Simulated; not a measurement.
These are results of DFT PBE, scalar-relativistic, plane waves, PAW, and for the lanthanide a 4f-in-core norm-conserving potential, not measurements. All cells share a 690 eV cutoff and Γ-centred k meshes spaced at most about 0.3 Å⁻¹ (about 0.25 or finer for metals, 2π included). No spin polarisation.

Each guess is relaxed in cell and atoms at zero pressure, on a coarse mesh first where it starts far from rest and then on a converged one. The steps can't lower the symmetry of the start, but it can rise. Energies are static (0 K, no zero-point motion).

This guess for TbAs isn't its lowest structure:

```cif
data_structure
_symmetry_space_group_name_H-M 'F-43m'
_symmetry_Int_Tables_number 216
_cell_length_a 5.5254
_cell_length_b 5.5254
_cell_length_c 5.5254
_cell_angle_alpha 90.000
_cell_angle_beta 90.000
_cell_angle_gamma 90.000
_cell_volume 168.69
loop_
_atom_site_label
_atom_site_type_symbol
_atom_site_symmetry_multiplicity
_atom_site_Wyckoff_symbol
_atom_site_fract_x
_atom_site_fract_y
_atom_site_fract_z
_atom_site_occupancy
Tb1 Tb 4 c 0.25000 0.25000 0.25000 1
As1 As 4 a 0.00000 0.00000 0.00000 1
```

**Question.** Where does the relaxation end?

**Answer.** F-43m at 21.1 Å³/atom → F-43m (zinc blende type) at 34.2 Å³/atom. Conventional cell: a = 6.494 Å. Around Tb lie 4 As at 2.81 Å; As is surrounded by 4 Tb at 2.81 Å.

```xyz
2
Lattice="0.0000 3.2471 3.2471 3.2471 0.0000 3.2471 3.2471 3.2471 0.0000" Properties=species:S:1:pos:R:3 pbc="T T T"
Tb    4.8707    4.8707    4.8707
As    0.0000    0.0000    0.0000
```

**Question.** Compare it with the lowest TbAs structure at this level.

**Answer.** It lies 0.54 eV/atom above the lowest of the 6 forms computed, a structure that the Crystallography Open Database (COD) lists, of the rock salt type. Space group Fm-3m (No. 225), cubic, a = 5.844 Å. Around Tb lie 6 As at 2.92 Å; As has 6 Tb at 2.92 Å. That form has 24.9 Å³/atom and no gap on its mesh; the guess's end has 1.56 eV. Counting As atoms around Tb (those within 1.25 times the shortest such distance or 1.15 times the sum of covalent radii, 1.27 where that leaves under three), the guess's end has Tb 4 and the lowest form has Tb 6.

Kohn–Sham gaps at this level usually fall short of measured ones. Some structure types and database cells were kept out of the candidates from the start, so a known form may be missing.

The lanthanide is trivalent by construction, without f bands, f moments or other valences.
